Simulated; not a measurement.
## Relaxation of ZnCdSe$_{2}$

All numbers below come from an electronic-structure code, DFT PBEsol, scalar-relativistic, plane waves, PAW. Run with 420 eV cutoff, 12×12×6 k-mesh, Gaussian smearing of 0.02 eV, no spin polarisation.

What was changed: relaxed at 1 GPa.

Command:

```bash
dft run input.yaml --threads 1 --pin off --max-ram 2560MiB --backend cpu --events-out ev --progress --plain --runs-dir out
```

Input:

```yaml
crystal:
  lattice:
    - [4.1111085222, 0.0, 0.0]
    - [-2.0555542611, 3.5603244179, 0.0]
    - [0.0, 0.0, 6.8072259723]
  atoms:
    - { symbol: Zn, position: [0.0, 0.0, 0.0011783402] }
    - { symbol: Cd, position: [0.6666666667, 0.3333333333, 0.4934456781] }
    - { symbol: Se, position: [0.6666666667, 0.3333333333, 0.1092564977] }
    - { symbol: Se, position: [0.0, 0.0, 0.644119484] }
basis:
  ecutwfc: 420
kpoints:
  mp_grid: { grid: [12, 12, 6] }
hamiltonian:
  xc: pbesol
scf:
  occupations: { method: gaussian, width: 0.02 }
output:
  forces: true
  stress: true
  eigenvalues: true
relax:
  adjacent_minimum: "off"
  f_tol: 0.008
  max_steps: 50
  cell: { stress_tol: 0.08, p_target: 1.0 }
```

F is the free energy. Steps run on the plane waves of an earlier cell, but the last one, and at times one on the way, on a freshly chosen basis, so a repeated geometry can differ a little in energy. The relaxation lowers the enthalpy F + PV at the target pressure, so F itself can rise.

Steps:

| step | F − F(1) (eV) | largest force component (eV/Å) | V (Å³/atom) | P (GPa) |
| --- | --- | --- | --- | --- |
| 1 | 0.0000 | 0.019 | 24.909 | 0.57 |
| 2 | 0.0034 | 0.025 | 24.721 | 1.01 |
| 3 | 0.0034 | 0.006 | 24.719 | 1.00 |
| 4 | 0.0036 | 0.006 | 24.719 | 1.00 |

Relaxed structure:

```
CELL_PARAMETERS angstrom
4.09773 0.00000 0.00000
-2.04887 3.54874 0.00000
0.00000 0.00000 6.79954
ATOMIC_POSITIONS crystal
Zn 0.00000 0.00000 0.00148
Cd 0.66667 0.33333 0.49263
Se 0.66667 0.33333 0.10910
Se 0.00000 0.00000 0.64478
```

Symmetry: P3m1, No. 156, trigonal system. Conventional cell: a = 4.098 Å, b = 4.098 Å, c = 6.800 Å, α = 90.00°, β = 90.00°, γ = 120.00°. Zn (site symmetry 3m) is surrounded by 4 Se at 2.43 to 2.48 Å. Cd (site symmetry 3m) is surrounded by 4 Se at 2.58 to 2.61 Å. Around Se (site symmetry 3m) lie 3 Zn at 2.48 Å and 1 Cd at 2.61 Å. Se (site symmetry 3m) has 1 Zn at 2.43 Å and 3 Cd at 2.58 Å as nearest neighbours.

The run converged. The run took 4 min on 1 thread of Arm Neoverse N1, on a shared host, peak memory 0.58 GiB.